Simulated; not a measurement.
# Nuclear-site quantities of NbPd₃ as the cell is scaled

```yaml
crystal:
  lattice:
    - [-1.93500, 1.93500, 3.98000]
    - [1.93500, -1.93500, 3.98000]
    - [1.93500, 1.93500, -3.98000]
  atoms:
    - { symbol: Nb, position: [0.00000, 0.00000, 0.00000] }
    - { symbol: Pd, position: [0.75000, 0.25000, 0.50000] }
    - { symbol: Pd, position: [0.25000, 0.75000, 0.50000] }
    - { symbol: Pd, position: [0.50000, 0.50000, 0.00000] }
```

Atom numbers follow the list: Nb1, Pd2, Pd3, Pd4.

The cell comes from COD entry 1522416, which wasn't checked; take it as a given geometry.

Spin polarisation is left out, and whether a magnetic state lies lower isn't shown here.

These are results of DFT, LDA, all-electron PAW with datasets made for the crystal, scalar-relativistic, not measurements.

The runs use a Γ-centred 15×15×15 k mesh, Fermi–Dirac smearing of 0.03 eV, cutoff 260 eV (chosen by the program for this cell), no spin polarisation.

The contact density is the mean electron density over the nuclear volume; its changes follow the s electrons' response to bonding and compression. Changes below are taken from the unscaled cell, where it is 538638 e/Å³ at Nb1, 862108 e/Å³ at Pd2, 862115 e/Å³ at Pd4.


```
V/V(cell)  P (GPa)  Δρ(0) Nb1 (e/Å³)  Δρ(0) Pd2 (e/Å³)  Δρ(0) Pd4 (e/Å³)
   1.0000     -4.4              0.00              0.00              0.00
   1.0100     -6.6                 ?             -0.97                 ?
   1.0200     -8.6             -0.70             -1.93             -2.04
   1.0400    -12.4                 ?             -3.80             -4.02
   1.0600    -15.7             -2.06             -5.62             -5.94
```

**Question.** Give the missing entry: row "1.0100", column "Δρ(0) Pd4 (e/Å³)".

**Answer.** -1.03.

**Question.** Give the missing entry: row "1.0100", column "Δρ(0) Nb1 (e/Å³)".

**Answer.** -0.35.

**Question.** Fill in "Δρ(0) Nb1 (e/Å³)" for the row "1.0400".

**Answer.** -1.38.

The datasets are made afresh for each cell, so very small changes are uncertain.

Run times: 5 timed runs behind this (inputs of 4 atoms) took 3 to 3.4 min of wall time each (median 3.2 min), on one thread of AMD EPYC 7R43 (Zen 3) or Arm Neoverse V1. Launch command: `dft run input.yaml --threads 1 --pin off --max-ram 4096MiB --backend cpu --events-out ev --progress --plain --runs-dir out`. The hosts were shared, so the times are rough. The program was a development build.
